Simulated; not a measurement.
# Gd2CCl (R-3m): exact exchange against the cheap answer (a further series), part 3 of 3

Aim: see how the gap and pressure of Gd2CCl (R-3m) move with the amount and range of exact exchange, and what each run costs.

DFT at several levels, plane waves, PAW. The steps go on from the part before.

## Step 4: r²SCAN0 form (fraction 0.15)

input.yaml

```yaml
crystal:
  lattice:
    - [1.8466214968, 1.0661474183, 6.8719360681]
    - [-1.8466214968, 1.0661474183, 6.8719360681]
    - [0.0, -2.1322948365, 6.8719360681]
  atoms:
    - { symbol: C, position: [0.5, 0.5, 0.5] }
    - { symbol: Cl, position: [0.0, 0.0, 0.0] }
    - { symbol: Gd, position: [0.7701423941, 0.7701423941, 0.7701423941], spin: 7.72 }
    - { symbol: Gd, position: [0.2298576059, 0.2298576059, 0.2298576059], spin: 7.72 }
basis:
  ecutwfc: 500
  ecutrho_ratio: 4
kpoints:
  mp_grid: { grid: [6, 6, 6] }
hamiltonian:
  xc: { exchange: r2scan, correlation: r2scan, exx: { coeff: 0.15 } }
scf:
  occupations: { method: gaussian, width: 0.05 }
  n_extra_bands: 21
output:
  forces: true
  stress: true
  eigenvalues: true
  populations: true
  hubbard: { sites: [{ species: Gd, l: f }] }
  dos: { projected: true, de: 0.02 }
magnetization:
  spin_polarized: true
checkpoint:
  read: start.run
  write: ck
  compress: false
  write_wavefunctions: false
  write_every: 100000
```

start.run holds the state of a PBE+U run on this cell.

The run is started by

```
dft run input.yaml --threads 4 --pin off --max-ram 6144MiB --backend cpu --events-out ev --progress --plain --runs-dir out
```

Output:

```text
[... 2 lines left out ...]
checkpoint.read: the saved state has a plane-wave cutoff of 420 eV and this run 500 eV. It starts from the saved density, and keeps saved orbitals only where an evaluate: run saved them
[... 2 lines left out ...]
Warning: checkpoint.read: hamiltonian.xc differs: saved pbe, current {"exchange":"r2scan","correlation":"r2scan","exx":{"coeff":0.15,"omega":null}}; the SCF iterates under this deck's functional from the saved state
Warning: checkpoint.read: the saved state's DFT+U term is not this run's: `term`: saved present, current none. As far as this difference goes, the run starts from the state without its orbitals and occupation matrices. It converges under its own deck, and can end on the saved state's solution where another lies lower in energy: compare its result with that of a run that reads no state
Warning: RAYON_NUM_THREADS=4 ignored (pool sized by the plan → 4); use --threads N
basis.fft_grid_basis auto: the FFT boxes are laid along the combinations [[1, 0, -1], [0, 1, -1], [0, 0, 1]] of the cell's own vectors, 3.693, 3.693 and 7.195 Å long. The dense box has 27×27×54 points. Along the cell's own vectors, as sized, it would have 54×54×54, 4.00 times as many. Of the 12 symmetry operations that the crystal satisfies within crystal.symmetry.tolerance (time reversal apart; of a slab, those that keep its plane) the dense box along the cell's own vectors carries 12, and the one as laid loses 8 of those. basis.fft_grid_basis: typed keeps the cell's own vectors: state it where this run's energies or levels are differenced outside the engine with another run's, or held beside a run that keeps those vectors.
Gd: projections on atomic orbitals take those of the free atom [Kr 4d10] 4f7 5s2 5p6 5d1 6s2, of charge +0.00 (hamiltonian.pseudopotentials.projection_atoms); the dataset's partial waves leave at most 2.5e-4 of an orbital's norm unspanned inside its sphere
scf.n_extra_bands = 21 over 24 filled bands (N_el = 47.0): the run solves 45 bands
Engine: dft, x86_64-unknown-linux-gnu
Pseudopotentials: kind: paw
Pseudopotential: C, paw, valence charge 4, recommended cutoff 500 eV (meta_gga), C.paw
Pseudopotential: Cl, paw, valence charge 7, recommended cutoff 500 eV (meta_gga), Cl.paw
Pseudopotential: Gd, paw, valence charge 18, recommended cutoff 500 eV (meta_gga), Gd.paw
Functional definition: unnamed
  parameter a_1 = 0.15
  exchange = (1 - a_1)*r2scan_x + a_1*exact_x
  correlation = r2scan_c
Crystal: 4 atoms, lattice volume = 81.176 Å³
Basis set: ecut = 500 eV, 2053 PW (Γ), FFT grids on a1−a3, a2−a3, a3, exchange–correlation on 108×108×216 points (64 copies of the dense FFT grid, shifted against one another)
Bands: 45, of which v1, the nominal top of the filled ones, is band 24 counted from 1 (23 counted from 0)
Symmetry: 12 space group operations
Space group: R-3m (ITA 166), of the structure as read, at distance tolerance 4.3e-5 Å
Magnetic group: BNS 166.97 (UNI 1327), of the structure as read, at distance tolerance 4.3e-5 Å
k-points: 32 of 216
Non-local potential: C, projectors of the file, l = 0: 2, l = 1: 2, l = 2: 1
Non-local potential: Cl, projectors of the file, l = 0: 2, l = 1: 2, l = 2: 2
Non-local potential: Gd, projectors of the file, l = 0: 3, l = 1: 2, l = 2: 2, l = 3: 3
PAW form: soft (Blöchl's): semilocal exchange-correlation on the pseudo side does not see the compensation charge
PAW frozen core: C, regenerated for the run's functional, and the local potential with it (the file was generated under x = pbe(κ = 0.804, μ = 0.2195149727645171), c = pbe(β = 0.06672455060314922))
PAW frozen core: Cl, regenerated for the run's functional, and the local potential with it (the file was generated under x = pbe(κ = 0.804, μ = 0.2195149727645171), c = pbe(β = 0.06672455060314922))
PAW frozen core: Gd, regenerated for the run's functional, and the local potential with it (the file was generated under x = pbe(κ = 0.804, μ = 0.2195149727645171), c = pbe(β = 0.06672455060314922))
PAW one-centre angular grid: C, 302 points (default); XC on 239 of its mesh's 2573 points in the sphere
PAW one-centre angular grid: Cl, 302 points (default); XC on 160 Gauss nodes
PAW one-centre angular grid: Gd, 2702 points (default); XC on 224 Gauss nodes
Initial density: read from a saved state, or passed on in memory by an earlier SCF of this step, an earlier step, the calling program or the single point that the run made first
Starting moments: Σ|m| = 15.44 μB on 2 of 4 sites; this step starts from the density that it was given
Initial wavefunctions: pseudopotential atomic-orbital guess
Functional: x = 0.85 r2scan + 0.15 exact, c = r2scan; τ floored in thin density (d = 2e-4 eV/Å³)
Frozen-core exchange: fock
iter 1 solved again at ethr=9.86e-5 eV; its pass at ethr=1.00e-1 eV (dr2=4.63e-2 eV) is discarded
SCF iter   1: F=—  HF=-20029.667140 eV  |F-HF|=—  |Δ(HF+E_count)|=         —  Δρ=8.30e-3 (↑8.30e-3 ↓2.93e-3)  dr2=5.57e-2  dr2_τ=1.03e0  dr2_m=1.53e-2  M=14.610 μB ∫|m|=14.917 μB  β_m=0.30  ethr=9.86e-5  ⟨swp⟩=4.6  Hψ=15050  notcnv=0
preconditioner: auto → none  [insulator: Δε(μ)=0.165 eV  Ē_g=17.310 eV  σ=0.050 eV  W_gap=0.98  n_scr=28 (ndim 8)  ℏωp=27.0 eV  f_vac=0.000  D(μ)=0.08/eV (n_scr^D=0)]
SCF iter   2: F=—  HF=-20030.071346 eV  |F-HF|=—  |Δ(HF+E_count)|=   4.04e-1  Δρ=3.81e-3 (↑3.81e-3 ↓3.51e-3)  dr2=1.27e-2  dr2_τ=8.12e-4  dr2_m=6.24e-3  M=14.616 μB ∫|m|=14.995 μB  β_m=0.41  ethr=9.86e-5  ⟨swp⟩=4.1  Hψ=9223  notcnv=0
SCF iter   3: F=—  HF=-20030.069817 eV  |F-HF|=—  |Δ(HF+E_count)|=   1.53e-3  Δρ=1.61e-3 (↑1.45e-3 ↓1.61e-3)  dr2=4.05e-3  dr2_τ=1.35e-4  dr2_m=9.45e-4  M=14.617 μB ∫|m|=15.008 μB  β_m=0.51  ethr=2.19e-5  ⟨swp⟩=3.0  Hψ=7318  notcnv=0
iter 4 solved again at ethr=2.71e-7 eV; its pass at ethr=3.31e-6 eV (dr2=1.27e-4 eV) is discarded
SCF iter   4: F=—  HF=-20030.070898 eV  |F-HF|=—  |Δ(HF+E_count)|=   1.08e-3  Δρ=5.28e-4 (↑3.62e-4 ↓5.28e-4)  dr2=2.73e-3  dr2_τ=1.62e-5  dr2_m=1.05e-4  M=14.617 μB ∫|m|=15.014 μB  β_m=0.53  ethr=2.71e-7  ⟨swp⟩=3.1  Hψ=9464  notcnv=0
SCF iter   5: F=—  HF=-20030.071053 eV  |F-HF|=—  |Δ(HF+E_count)|=   1.55e-4  Δρ=1.91e-4 (↑1.91e-4 ↓1.21e-4)  dr2=2.99e-5  dr2_τ=1.53e-6  dr2_m=1.49e-5  M=14.618 μB ∫|m|=15.017 μB  β_m=0.52  ethr=2.71e-7  ⟨swp⟩=3.4  Hψ=4973  notcnv=0
SCF iter   6: F=—  HF=-20030.071076 eV  |F-HF|=—  |Δ(HF+E_count)|=   2.24e-5  Δρ=1.23e-4 (↑5.82e-5 ↓1.23e-4)  dr2=1.10e-5  dr2_τ=4.61e-7  dr2_m=4.92e-6  M=14.618 μB ∫|m|=15.019 μB  β_m=0.57  ethr=6.36e-8  ⟨swp⟩=3.6  Hψ=6404  notcnv=0
SCF iter   7: F=—  HF=-20030.071086 eV  |F-HF|=—  |Δ(HF+E_count)|=   9.85e-6  Δρ=3.43e-5 (↑2.84e-5 ↓3.43e-5)  dr2=5.22e-7  dr2_τ=2.76e-8  dr2_m=6.24e-7  M=14.618 μB ∫|m|=15.020 μB  β_m=0.65  ethr=2.33e-8  ⟨swp⟩=3.6  Hψ=5380  notcnv=0
SCF iter   8: F=—  HF=-20030.071088 eV  |F-HF|=—  |Δ(HF+E_count)|=   2.00e-6  Δρ=1.49e-5 (↑1.49e-5 ↓1.19e-5)  dr2=8.03e-8  dr2_τ=4.50e-9  dr2_m=1.19e-7  M=14.618 μB ∫|m|=15.021 μB  β_m=0.67  ethr=1.11e-9  ⟨swp⟩=4.1  Hψ=8567  notcnv=0
[... 1 line left out ...]
SCF 1 converged in 9 iterations: F = -20030.071088 eV  dr2 = 1.91e-9
  Residual-converged pass: ⟨swp⟩=3.0  Hψ=4920  notcnv=0  max |occ|·‖R‖ = 6.6e-6 eV (tolerance 6.7e-6 eV)  dr2=2.01e-9  dr2_τ=6.52e-10  dr2_m=1.32e-8  dr2_onsite=1.17e-9  max |Δocc| = 2.5e-11
hybrid outer 1: dexx = +1.828e-2 eV, tail = 7.98e-3 eV
[... 2 lines left out ...]
Frozen-core exchange: fock
[... 2 lines left out ...]
spin=Collinear: Kerker preconditioning applied to the charge; magnetization (m = ρ↑ − ρ↓) channel mixes plain (no charge-response kernel on spin).
[... 8 lines left out ...]
SCF 2 converged in 9 iterations: F = -20030.092006 eV  dr2 = 3.48e-11
  Residual-converged pass: ⟨swp⟩=3.2  Hψ=5220  notcnv=0  max |occ|·‖R‖ = 2.7e-7 eV (tolerance 2.7e-7 eV)  dr2=3.38e-11  dr2_τ=8.09e-13  dr2_m=1.60e-12  dr2_onsite=6.46e-11  max |Δocc| = 1.0e-12
hybrid outer 2: dexx = +2.164e-3 eV, tail = 6.66e-3 eV, Δε = 1.53e-1 eV (about 2.33e-1 eV left of the loop's levels), ΔF = 5.54e-2 eV/Å (tail 3.35e-1)
Frozen-core exchange: fock
[... 10 lines left out ...]
SCF 3 converged in 9 iterations: F = -20030.096694 eV  dr2 = 3.04e-12
  Residual-converged pass: ⟨swp⟩=3.6  Hψ=5689  notcnv=0  max |occ|·‖R‖ = 2.7e-7 eV (tolerance 2.7e-7 eV)  dr2=4.44e-12  dr2_τ=1.28e-12  dr2_m=1.77e-11  dr2_onsite=1.87e-11  max |Δocc| = 1.8e-13
hybrid outer 3: dexx = +2.412e-3 eV, tail = inf eV, Δε = 1.53e-1 eV (about 1.50e-1 eV left of the loop's levels), ΔF = 1.61e-2 eV/Å (tail inf)
Frozen-core exchange: fock
[... 3 lines left out ...]
SCF 4 stopped early in 2 iterations: F = -20030.100125 eV  dr2 = 2.55e-5
  Residual-converged pass: ⟨swp⟩=3.1  Hψ=5570  notcnv=0  max |occ|·‖R‖ = 6.4e-6 eV (tolerance 6.7e-6 eV)  dr2=2.55e-5  dr2_τ=3.98e-8  dr2_m=6.17e-7  dr2_onsite=5.24e-7  max |Δocc| = 3.8e-13
hybrid outer 4: dexx = +5.457e-4 eV, tail = inf eV, Δε = 9.91e-2 eV (about 1.72e-1 eV left of the loop's levels), ΔF = 1.19e-2 eV/Å (tail inf)
Frozen-core exchange: fock
[... 15 lines left out ...]
SCF 5 converged in 13 iterations: F = -20030.100692 eV  dr2 = 7.54e-10
  Residual-converged pass: ⟨swp⟩=3.0  Hψ=5419  notcnv=0  max |occ|·‖R‖ = 2.6e-7 eV (tolerance 2.7e-7 eV)  dr2=7.64e-10  dr2_τ=1.32e-11  dr2_m=3.72e-11  dr2_onsite=2.99e-11  max |Δocc| = 4.2e-15
hybrid outer 5: dexx = +8.867e-6 eV, tail = 4.31e-7 eV, Δε = 6.90e-2 eV (about 1.15e-2 eV left of the loop's levels), ΔF = 3.05e-3 eV/Å (tail 5.07e-4)
Frozen-core exchange: fock
[... 3 lines left out ...]
SCF 6 converged in 2 iterations: F = -20030.100692 eV  dr2 = 3.41e-11
  Residual-converged pass: ⟨swp⟩=3.5  Hψ=5878  notcnv=0  max |occ|·‖R‖ = 2.7e-7 eV (tolerance 2.7e-7 eV)  dr2=3.58e-11  dr2_τ=6.08e-12  dr2_m=4.95e-11  dr2_onsite=9.37e-12  max |Δocc| = 2.6e-14
hybrid outer 6: dexx = +1.994e-10 eV, tail = 1.99e-10 eV, Δε = 4.17e-5 eV (about 1.45e-5 eV left of the loop's levels), ΔF = 6.49e-5 eV/Å (tail 1.73e-4)
this state was not tested for a lower state beside it, because the functional holds exact exchange (a hybrid, or Hartree-Fock), whose exchange loop this test does not read (fock_operator); the stability check (scf.self_checks: high) cannot read this state: a pseudopotential is PAW: the check reads norm-conserving sets alone
hybrid SCF converged: 6 outer / 44 inner (+0 warm-up), last move |dexx| = 1.99e-10 eV, tail = 1.99e-10 eV
Magnetization: 14.7224 μB (30.8612 up, 16.1388 down)
Absolute magnetization: 15.2060 μB (∫|ρ↑−ρ↓|, with the PAW one-centre terms)
Spin contamination: 0.0606 ħ² per cell (⟨S²⟩ above its minimum at these occupations)
Per-site moments (μB) at R_I (Å): [(-0.23376595630877628, 1.0307377682534475), (0.0078023107735823004, 1.2441765917125114), (7.066498634115657, 1.030737768253448), (7.066498634115658, 1.0307377682534475)]
Free energy (F): -20030.100692 eV
Frozen-core exchange: fock
Harris-Foulkes:  -20030.100692 eV  (|F-HF|=7.64e-11)
Internal energy: -20030.100289 eV  (E = F + TS)
E sigma→0 (E₀):  -20030.100490 eV
Entropy (-TS):   -0.000403 eV (-0.101 meV/atom)
Fermi energy:    13.727167 eV
--- Per-component energies (eV) ---
  E_band       = -67.459678
  E_kinetic    = 1057.298339
  E_local      = -4577.148245  (includes V_loc(G=0)·N_el)
  E_nonlocal   = 621.214311
  E_hartree    = 1904.579425
  E_xc         = -523.586473
  E_vxc        = -659.003439  (∫ρ·V_xc dr)
  E_exx        = -96.181895  (= α·E_x^exact, valence–valence)
  E_paw        = -13684.443775  (= ΣΔE_a)
  E_vpaw       = -158.928275  (= ΣTr[D̂ρ^β])
  E_aug_tail   = 0.000039  (compensation charges beyond the density's cutoff)
  E_vtau       = 32.312648  (kinetic-family band-sum trace: ∫τ·v_τ [+ j·A + Jᵃ·Aᵃ] dr)
  E_ewald      = -4732.820657
  E_core_change = 0.988642  (= ΣΔE_core)
  E_smearing   = -0.000403  (= −TS)
  E_closure    = 0.000000  (closes the sum)
  Σ components = -20030.100692   (vs F -20030.100692, Δ=0.00e0)
--- Forces (eV/Å), atoms counted from 1 ---
  atom   1  C     -0.00000000    -0.00000000     0.00000000
  atom   2  Cl    -0.00000000     0.00000000     0.00000000
  atom   3  Gd     0.00000000     0.00000000     0.27226441
  atom   4  Gd    -0.00000000    -0.00000000    -0.27226441
  max |Σ_I F_I| component: 5.20e-30 eV/Å
--- Stress (GPa, compression-positive) ---
        0.204594       0.000000       0.000000
        0.000000       0.204594      -0.000000
        0.000000      -0.000000      -1.045341
  P = ⅓ Tr σ = -0.2121 GPa (-2.121 kbar)
--- Band table (eV; the first three rows and the last of 64) ---
[... 4 lines left out ...]
--- Löwdin populations: 4 sites ---
  site symbol       q [e]    m [muB]
     0      C      4.7483    -0.2884
     1     Cl      7.2474    -0.0024
     2     Gd     17.4538     7.4974
     3     Gd     17.4538     7.4974
  spilling = 0.002057 (of n_electrons = 47.000000)
--- Occupation matrices: 2 shells (Löwdin-built; ε = 2.00e-2, provisional) ---
  Gd2 f_4F: site group C3v (3m)
  Gd2 f_4F up     Tr n = 6.9933  λ = 0.999 0.999 0.999 0.999 0.999 0.999 0.999  [7× z3 0.14 E(0.57)]
  Gd2 f_4F dn     Tr n = 0.0398  λ = 0.001 0.003 0.003 0.006 0.007 0.010 0.010  [7× z3 0.14 E(0.57)]
  Gd3 f_4F: site group C3v (3m)
  Gd3 f_4F up     Tr n = 6.9933  λ = 0.999 0.999 0.999 0.999 0.999 0.999 0.999  [7× z3 0.14 E(0.57)]
  Gd3 f_4F dn     Tr n = 0.0398  λ = 0.001 0.003 0.003 0.006 0.007 0.010 0.010  [7× z3 0.14 E(0.57)]
  Tr n, λ and their labels are of the run-group-symmetrised matrices; stabiliser: 12 of 24 elements of G0×{1,Θ} (closed), max defect 3.9e-15 at τ = 4.2e-3
```

Wall time 3 min (4 threads of Intel Xeon 6975P-C (Granite Rapids), shared host); peak memory 4.8 GiB.

Result: volume 20.294 Å³/atom, pressure -0.21 GPa, metallic, moments in the atoms' spheres C -0.23; Gd 7.07 μB.

States per cell in windows of 1 eV (zero at the Fermi level), total and by projection:

| from | to | up | down | Gd 4f | Gd 5d | C 2p |
| --- | --- | --- | --- | --- | --- | --- |
| -7 | -6 | 0.08 | 0.00 | 0.02 | 0.00 | 0.00 |
| -6 | -5 | 0.00 | 0.00 | 0.00 | 0.00 | 0.00 |
| -5 | -4 | 0.37 | 0.02 | 0.00 | 0.17 | 0.15 |
| -4 | -3 | 1.20 | 1.13 | 0.03 | 0.83 | 1.13 |
| -3 | -2 | 1.43 | 1.85 | 0.05 | 1.13 | 1.90 |
| -2 | -1 | 0.37 | 0.00 | 0.00 | 0.32 | 0.03 |
| -1 | 0 | 0.53 | 0.09 | 0.00 | 0.54 | 0.04 |
| 0 | 1 | 0.37 | 0.66 | 0.03 | 0.89 | 0.02 |
| 1 | 2 | 1.05 | 0.77 | 0.09 | 1.37 | 0.04 |
| 2 | 3 | 1.69 | 1.71 | 0.46 | 2.15 | 0.14 |
| 3 | 4 | 1.58 | 12.01 | 10.29 | 2.19 | 0.18 |
| 4 | 5 | 1.88 | 3.57 | 2.28 | 2.18 | 0.21 |
| 5 | 6 | 1.50 | 1.89 | 0.35 | 1.82 | 0.28 |

Below -7 eV the file holds 19.9 more states, down to its end at -10 eV.

The projection uses the shells of the potentials' files: it has no valence p orbitals on Gd, so such weight is missing from the shares.

The shells' filling, with natural orbitals sorted by occupation:

| shell | channel | electrons | over 0.8 | 0.2 to 0.8 | under 0.2 |
| --- | --- | --- | --- | --- | --- |
| Gd 4f (atom 3) | up | 6.99 | 7 | 0 | 0 |
| Gd 4f (atom 3) | down | 0.04 | 0 | 0 | 7 |

## Step 5: All levels side by side

The summary covers parts 1 to 3.

| level | exact exchange | gap on the mesh (eV) | change of gap (eV) | pressure (GPa) | largest spin moment (μB) | wall time | CPU time |
| --- | --- | --- | --- | --- | --- | --- | --- |
| PBE with U = 6 eV on Gd 4f (earlier series) | 0.00 | metal | 0 | 1.1 | 7.01 | 2.6 s | 8.6 s |
| r²SCANh | 0.10 | metal | 0 | -0.2 | 7.06 | 2.7 min | 9.4 min |
| HSE06 form (fraction 0.3) | 0.30 | metal | 0 | -0.2 | 7.06 | 96 s | 5.2 min |
| r²SCAN0 form (fraction 0.15) | 0.15 | metal | 0 | -0.2 | 7.07 | 3 min | 10 min |

Changes count from PBE with U = 6 eV on Gd 4f. Times are on 4 threads of Intel Xeon 6975P-C (Granite Rapids), shared host; the hybrid runs also made densities of states.

Every hybrid shown leaves the cell metallic on this mesh. The pressure spans -0.2 to 1.1 GPa, negative where a level wants a smaller cell on this coarse mesh, whose own error is in all of them. «metal» means no gap on the mesh; bands that overlap can still move apart without opening one. The median run with exact exchange took 65 times the CPU time of the cheap one, which started from a converged state. The cutoffs differ: 500 eV for r²SCANh, 500 eV for r²SCAN0 form (fraction 0.15), 420 eV otherwise. Gaps are over this coarse mesh alone, and total energies of different levels can't be compared. Open d and f shells can converge to several self-consistent states; these numbers belong to the ones reached here. The program warned that the SCF threshold is loose for the stress of this hybrid run. For a metal under a hybrid functional this mesh is coarse. Spin–orbit coupling is left out, though the cell holds Gd; it splits the 4f levels.
